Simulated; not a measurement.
**Ba2HN (R-3m), zone-centre modes**

Level of theory: DFT LDA, scalar-relativistic, plane waves, PAW. The runs took a 420 eV cutoff, a Γ-centred 9×9×9 mesh and Gaussian smearing (0.05 eV). No spin polarisation.

The starting cell (as given, not relaxed at this level):

```
Ba H N
1.0
     2.01300    1.16221    6.83100
    -2.01300    1.16221    6.83100
     0.00000   -2.32441    6.83100
Ba H N
2 1 1
Cartesian
  0.0000 0.0000 4.9191
  0.0000 0.0000 15.5739
  0.0000 0.0000 0.0000
  0.0000 0.0000 10.2465
```

Harmonic modes by finite displacements of 0.02 Å, without the LO–TO term.

**Question.** At this geometry, is the structure stable against these modes?

**Answer.** No: 2 modes are unstable, the strongest at 49i cm⁻¹.

**Question.** List the wavenumbers in cm⁻¹.

**Answer.** 49i, 49i, 0, 0, 0, 55, 55, 138, 277, 447, 447, 627.

Cost: 1 run of about 3.5 core-minutes, on Arm Neoverse N1 (shared hosts).